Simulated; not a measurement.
A plane-wave DFT run (scalar-relativistic PAW potentials unless the input names others): input and command.

```yaml
crystal:
  lattice:
    - [2.2225531289, -5.8705452902, 0.0]
    - [2.2225531289, 5.8705452902, 0.0]
    - [0.0, 0.0, 4.5568811873]
  atoms:
    - { symbol: cs, position: [0.8612862588, 0.1387137412, 0.7222286671] }
    - { symbol: Cs, position: [0.1387137412, 0.8612862588, 0.2222286671] }
    - { symbol: H, position: [0.5398295507, 0.4601704493, 0.6205296207] }
    - { symbol: H, position: [0.4601704493, 0.5398295507, 0.1205296207] }
    - { symbol: O, position: [0.6007395602, 0.3992604398, 0.7669567122] }
    - { symbol: O, position: [0.3992604398, 0.6007395602, 0.2669567122] }
basis:
  ecutwfc: 420
kpoints:
  mp_grid: { grid: [6, 6, 6] }
hamiltonian:
  xc: pbe
scf:
  occupations: { method: gaussian, width: 0.02 }
  max_iter: 80
output:
  forces: true
  eigenvalues: true
  stress: true
relax:
  adjacent_minimum: "off"
  f_tol: 0.01
  max_steps: 80
  cell: { stress_tol: 0.05 }
```

```bash
dft run input.yaml --threads 1 --pin off --max-ram 2560MiB --backend cpu --events-out ev --progress --plain --runs-dir out
```

Question: Will this input run?

Answer: The program refuses it, because of an unknown element (crystal.atoms[0].symbol: "Cs" → "cs"). With the sound run's settings it is accepted.

Abridged log:
```
Error: YAML parse error: error: line 7 column 17: `cs` is not an element symbol (H … Og, case-exact)
 --> <input>:7:17
  |
5 |     - [0.0, 0.0, 4.5568811873]
6 |   atoms:
7 |     - { symbol: cs, position: [0.8612862588, 0.1387137412, 0.7222286671] }
  |                 ^ `cs` is not an element symbol (H … Og, case-exact)
8 |     - { symbol: Cs, position: [0.1387137412, 0.8612862588, 0.2222286671] }
9 |     - { symbol: H, position: [0.5398295507, 0.4601704493, 0.6205296207] }
  |
```